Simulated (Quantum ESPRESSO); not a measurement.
Runs of Quantum ESPRESSO 7.5 on NbTe2. Symmetry: P-3m1, No. 164, trigonal system. The conventional cell has a = 3.720 Å, b = 3.720 Å, c = 7.148 Å, α = 90.00°, β = 90.00°, γ = 120.00°. Te (site symmetry 3m) is surrounded by 3 Nb at 2.81 Å. Around Nb (site symmetry -3m) lie 6 Te at 2.81 Å. Measurements of this composition are mostly on another form, of space group No. 12.

| task | level | potentials or basis | cell | k mesh | cutoff (eV) | SCF threshold | form of the LDA correlation | symmetry | mesh quality | gap on the mesh (eV) | pressure (GPa) | V0 of scaled cells (Å³/atom) | B0 (GPa) | largest force (eV/Å) |
| --- | --- | --- | --- | --- | --- | --- | --- | --- | --- | --- | --- | --- | --- | --- |
| single point | PBEsol | GBRV 1.5 PBEsol | atoms moved at random, drawn with an rms of 0.05 Å | 8 × 8 × 4 | 612 | 6e-10 Ry | - | - | not flagged | none | -3.4 | - | - | 0.47 |
| band structure | r2SCAN | SG15 PBE 1.2 | as given | 6 × 6 × 3 | 952 | 1e-08 Ry | - | off | coarse | none | -1.3 | - | - | 0.26 |
| single point | PBEsol | GBRV 1.5 PBEsol | as given | 8 × 8 × 4 | 612 | 6e-10 Ry | - | - | not flagged | none | -3.3 | - | - | 0.10 |
| equation of state | PBEsol | GBRV 1.5 PBEsol | as given | 8 × 8 × 4 | 612 | 6e-10 Ry | - | - | not flagged | - | - | 27.40 | (a) | - |
| equation of state | r2SCAN | SG15 PBE 1.2 | as given | 4 × 4 × 2 | 952 | 1e-08 Ry | - | off | coarse | - | - | 28.14 | (b) | - |
| band structure | PBEsol | GBRV 1.5 PBEsol | as given | 8 × 8 × 4 | 612 | 6e-10 Ry | - | - | not flagged | none | -3.3 | - | - | 0.10 |
| band structure | LDA | GBRV 1.5 LDA | as given | 8 × 8 × 4 | 612 | 6e-10 Ry | PZ81 | - | not flagged | none | -4.8 | - | - | 0.27 |

Alike in all rows: no spin polarisation; smearing fermi-dirac 0.05 eV.

Task: Fill in the values left out.

Result: (a) 85; (b) 83.

Caveats: some runs use coarse meshes; spin-orbit coupling is left out, which moves the levels of the heavy elements (some runs); this functional lacks dispersion, which binds the layers, so the pressure and a relaxed spacing across them are unreliable (some runs); the potentials were made for another functional, which shifts forces and pressure (some runs); the cell was scaled at fixed shape and fractional positions, which overstates the stiffness of a crystal with free parameters, most of all of layers and chains (some runs); some levels on the path didn't converge (some runs).

A k mesh can miss the band edges, and the runs leave out spin-orbit coupling on Nb, Te.

A gap of «none» marks a metal or a gap under the smearing width.

The runs don't all hold the same shells in valence.

Wall times with 3 atoms in the input: PBEsol single point (2 runs), 23 to 63 s each; LDA band structure, 48 s; PBEsol band structure, 49 s; PBEsol equation of state, 2.6 min; r2SCAN band structure, 8.6 min; r2SCAN equation of state, 22 min. They ran on 2 MPI ranks of Arm Neoverse V1. Launch command of the longest: `OMP_NUM_THREADS=1 mpirun -n 2 pw.x -nk 2 -in pw.in > pw.out`. This isn't a like-for-like benchmark. The hosts were shared with other jobs.
